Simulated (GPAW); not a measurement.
Runs of GPAW 26.7.0 on TiSe2. Symmetry: P-3m1, No. 164, trigonal system. The conventional cell has a = 3.536 Å, b = 3.536 Å, c = 6.004 Å, α = 90.00°, β = 90.00°, γ = 120.00°. Se (site symmetry 3m) has 3 Ti at 2.55 Å as nearest neighbours. Around Ti (site symmetry -3m) lie 6 Se at 2.55 Å. 

```tsv
task	potentials or basis	U	cell	cutoff (eV)	smearing	kernel	eta	response ecut	scissors	maxiter	other keys	mesh quality	gap on the mesh (eV)	pressure (GPa)	largest force (eV/Å)
optical spectrum	the program's PAW data sets (release 1.2.1) made for this functional, pw	Ti d U = 5 eV	cell strained at random at fixed volume	500	fermi-dirac 0.05 eV	RPA	0.15 eV	50 eV	0 eV	150	-	not flagged	none	-	-
eps q	JTH PAW 2.0, LDA, pw	Ti d U = 8 eV	as given	450	fermi-dirac 0.001 eV	ALDA	-	60 eV	-	150	-	not flagged	0.95	-	-
energy-loss spectrum	the program's PAW data sets (release 1.2.1) made for this functional, pw	Ti d U = 5 eV	cell strained at random at fixed volume	500	fermi-dirac 0.05 eV	RPA	0.2 eV	150 eV	-	50	several, not listed	coarse	none	-	-
single point	the program's PAW data sets (release 1.2.1) made for this functional, pw	Ti d U = 5 eV	cell strained at random at fixed volume	500	fermi-dirac 0.01 eV	-	-	-	-	150	-	not flagged	none	-1.4	0.37
single point	JTH PAW 2.0, LDA, pw	Ti d U = 8 eV	as given	450	fermi-dirac 0.01 eV	-	-	-	-	150	-	not flagged	0.95	(a)	0.05
energy-loss spectrum	PAW data sets generated in the run's folder for this functional, pw	Ti d U = 3 eV	as given	400	fermi-dirac 0.05 eV	ALDA	0.3 eV	50 eV	-	150	-	not flagged	none	-	-
```

Alike in all rows: level LDA+U; no spin polarisation; k mesh 7 × 7 × 4.

Q: Fill in the values left out.

A: (a) 2.3.

Caveats: some runs use coarse meshes; response on these states lacks terms of the Hamiltonian (some runs); U without spin polarisation on a metal has little footing (some runs); the program truncates these outside data sets (some runs); the highest transitions drop out of the frequency grid (some runs); the Lanczos chain is short for so many electrons, so humps in the spectrum may be artefacts (some runs); the cutoff is short for stress and forces, so pressures can be off by a GPa or more (some runs); the intraband term hangs on this k mesh (some runs).

A k mesh can miss the band edges, and the runs leave out spin-orbit coupling on Se.

A gap of «none» marks a metal or a gap under the smearing width.

Runs at the PBE level aren't shown here.

Cost: 6 timed runs behind this (inputs of 3 atoms) needed 29 s to 11 min of wall time each (median 5.9 min), on one thread of Arm Neoverse V1 or Arm Neoverse V2. The hosts were shared, so the times are rough.
